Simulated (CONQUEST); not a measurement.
The system is RhPb2.

```
CELL_PARAMETERS angstrom
5.83100 0.00000 0.00000
0.00000 6.67400 0.00000
0.00000 0.00000 6.67400
ATOMIC_POSITIONS crystal
Pb 0.00000 0.66600 0.83400
Pb 0.50000 0.16600 0.33400
Pb 0.00000 0.83400 0.33400
Pb 0.50000 0.33400 0.83400
Pb 0.00000 0.33400 0.16600
Pb 0.50000 0.83400 0.66600
Pb 0.00000 0.16600 0.66600
Pb 0.50000 0.66600 0.16600
Rh 0.25000 0.50000 0.50000
Rh 0.75000 0.00000 0.00000
Rh 0.25000 0.00000 0.00000
Rh 0.75000 0.50000 0.50000
```

```yaml
Program: CONQUEST 1.3
Task: single point
Functional: PBE
Potentials_or_basis: PseudoDojo NC PBE, DZP, grid cutoff 120 Ha
k_mesh: 5 × 4 × 4
Occupations: fermi-dirac, width 0.05 eV
Spin: no spin polarisation
```

On this cell: pressure 7.3 GPa; largest force 0.221 eV/Å; band gap on the k mesh none (metal or under the smearing width).

The same run follows on a disturbed copy (atoms moved at random, drawn with an rms of 0.05 Å):

```xyz
12
Lattice="5.8310 0.0000 0.0000 0.0000 6.6740 0.0000 0.0000 0.0000 6.6740" Properties=species:S:1:pos:R:3 pbc="T T T"
Pb    0.0279    4.3961    5.5843
Pb    2.9434    1.0591    2.2473
Pb    0.0257    5.5706    2.2641
Pb    2.9412    2.2336    5.6011
Pb    2.9062    5.5859    4.4756
Pb    5.8217    2.2489    1.1386
Pb    0.0416    1.1347    4.4293
Pb    2.9571    4.4717    1.0923
Rh    1.4360    3.3012    3.3558
Rh    4.3515    6.6382    0.0188
Rh    1.4362    6.6704    6.6190
Rh    4.3517    3.3334    3.2820
```

Question: What changes?

Answer: The energy (extrapolated to zero smearing) moves by +6.4 meV/atom; pressure 7.4 GPa; largest force 0.546 eV/Å; band gap on the k mesh none (metal or under the smearing width).

Forces in eV/Å, atoms in the order of the input:
```
Pb  -0.219  0.093  0.041
Pb  -0.219  0.093  0.041
Pb   0.072  0.168 -0.011
Pb   0.072  0.168 -0.011
Pb   0.203 -0.237 -0.410
Pb   0.203 -0.237 -0.410
Pb  -0.361 -0.396  0.105
Pb  -0.361 -0.396  0.105
Rh   0.395  0.241 -0.105
Rh   0.395  0.241 -0.105
Rh  -0.084  0.120  0.390
Rh  -0.084  0.120  0.390
```

Stress tensor (GPa, compression positive):
```
 7.25  0.23 -0.10
 0.23  7.50 -0.11
-0.10 -0.11  7.55
```

Caveats: the box holds several primitive cells, so bands are folded and the points are those of the box's own zone; the basis of atomic orbitals isn't converged, which shifts pressures, moduli and gaps.

Of two timed runs behind this (PBE single point), the shorter took 2.5 min of wall time and the longer 2.9 min, on one thread of Intel Xeon 6975P-C (Granite Rapids). Launch command: `OMP_NUM_THREADS=1 Conquest`. The hosts were shared, so the times are rough.
